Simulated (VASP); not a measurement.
A run of VASP 6.6.1 is set up as follows.

File run.py:

```python
from ase import Atoms
from ase.calculators.vasp import Vasp
from ase.dft.bandgap import bandgap

atoms = Atoms(
    ['Fe', 'O', 'O', 'H', 'H'],
    cell=[[3.2433433422, 0.0, 0.0], [-1.6216716711, 2.8088177275, 0.0], [0.0, 0.0, 4.4856041235]],
    scaled_positions=[[0.0, 0.0, 0.0], [0.6666666667, 0.3333333333, 0.22768344], [0.3333333333, 0.6666666667, 0.77231656], [0.6666666667, 0.3333333333, 0.44314315], [0.3333333333, 0.6666666667, 0.55685685]],
    pbc=True,
)
atoms.set_initial_magnetic_moments([3.0, 0.0, 0.0, 0.0, 0.0])
calc = Vasp(
    directory='calc',
    xc='lda',
    pp='LDA',
    setups={'base': 'minimal', 'Fe': '_GW', 'O': '_GW', 'H': '_GW'},
    prec='Accurate',
    encut=550,
    ediff=1e-06,
    ismear=0,
    sigma=0.02,
    lreal=False,
    lasph=True,
    nelm=120,
    algo='Normal',
    isif=2,
    lwave=False,
    lcharg=True,
    ispin=2,
    lorbit=11,
    lmaxmix=4,
    lelf=True,
    lvhar=True,
    kpts=[9, 9, 6],
    gamma=True,
)
atoms.calc = calc

print('energy (eV):', atoms.get_potential_energy())
print('free energy (eV):', atoms.get_potential_energy(force_consistent=True))
print('forces (eV/A):')
print(atoms.get_forces())
print('stress (eV/A^3, Voigt):', atoms.get_stress())
print('Fermi level (eV):', calc.get_fermi_level())
print('moment (muB):', atoms.get_magnetic_moment())
print('site moments (muB):', atoms.get_magnetic_moments())
gap, top, bottom = bandgap(calc)
print('band gap (eV):', gap, 'from (spin, k, band)', top, 'to', bottom)
```

Potentials or basis: VASP PAW LDA potentials, release 64 (Fe_GW, O_GW, H_GW).

Launch:

```sh
$ python run.py
```

(1) What does it give for the net moment?

(2) What does it give for the pressure?

Results:

(1) 4.00 μB per cell.

(2) -6.6 GPa.

Caveat: a cell with one magnetic atom can't hold antiferromagnetic order, which such compounds often take; semilocal functionals often make such compounds metallic where correlation or magnetic order opens a gap, which also shifts bond lengths.

Cost: the LDA single point behind this (5 atoms in its input) needed 2 min (wall time) on one MPI rank of Intel Xeon Platinum 8488C (Sapphire Rapids). The host was shared with other jobs.
